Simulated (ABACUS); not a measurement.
Wanted: the native input for an ABACUS 3.10.1 run.

- Task: single point
- Functional: PBEsol
- Potentials or basis: unnamed-code NC PBE
- Cutoff: 1129 eV
- Density cutoff: 4517 eV
- Basis: plane waves
- k mesh: 6 × 6 × 6
- Occupations: fermi-dirac, width 0.05 eV
- Spin: no spin polarisation
- Radial cutoff of the potentials (pseudo_rcut): 7 bohr
- SCF threshold on the density: 1e-08
- Max SCF steps: 100
- Eigensolver: dav
- Mixing: broyden
- Mixing share: 0.7
- Symmetry key: 1
- Bands: 51

Crystal: In2Te3.

```
CELL_PARAMETERS angstrom
-2.23709 6.70678 3.22436
2.23709 -6.70678 3.22436
2.23709 6.70678 -3.22436
ATOMIC_POSITIONS crystal
Te 0.37098 0.02343 0.34755
Te 0.97318 0.97318 0.00000
Te 0.67588 0.02343 0.65245
In 0.07875 0.24005 0.83869
In 0.40136 0.24005 0.16131
```

The cell is a database's computed one.

One way to write it, as run:

INPUT

```
INPUT_PARAMETERS
suffix              In2Te3
calculation         scf
basis_type          pw
pseudo_dir          ./
symmetry            1
dft_functional      pbesol
ecutwfc             83
pseudo_rcut         7
nspin               1
nbands              51
ks_solver           dav
smearing_method     fd
smearing_sigma      0.00367493
scf_thr             1e-08
scf_nmax            100
mixing_type         broyden
mixing_beta         0.7
cal_force           1
cal_stress          1
out_chg             1
out_pot             2
out_elf             1
```

STRU

```
ATOMIC_SPECIES
Te 127.6000 Te.upf
In 114.8180 In.upf

LATTICE_CONSTANT
1.8897261246

LATTICE_VECTORS
-2.2370915000 6.7067840950 3.2243583125
2.2370915000 -6.7067840950 3.2243583125
2.2370915000 6.7067840950 -3.2243583125

ATOMIC_POSITIONS
Direct

Te
0.0
3
0.3709840000 0.0234335000 0.3475505000 1 1 1
0.9731835000 0.9731835000 0.0000000000 1 1 1
0.6758830000 0.0234335000 0.6524495000 1 1 1

In
0.0
2
0.0787470000 0.2400540000 0.8386930000 1 1 1
0.4013610000 0.2400540000 0.1613070000 1 1 1
```

KPT

```
K_POINTS
0
Gamma
6 6 6 0 0 0
```

Potentials or basis: unnamed-code NC PBE, plane waves.

The run is started by

```console
$ OMP_NUM_THREADS=1 mpirun -np 4 abacus > log
```

It gave:

```yaml
Pressure: -1.8 GPa
Largest_force: 0.074 eV/Å
Band_gap_on_the_k_mesh: none (metal or under the smearing width)
```

Caveat: the potentials were made for another functional, which shifts forces and pressure.

Run time: 7.2 min on 4 MPI ranks on Intel(R) Xeon(R) 6975P-C (Granite Rapids), on a shared host, peak memory 1.3 GiB a rank.
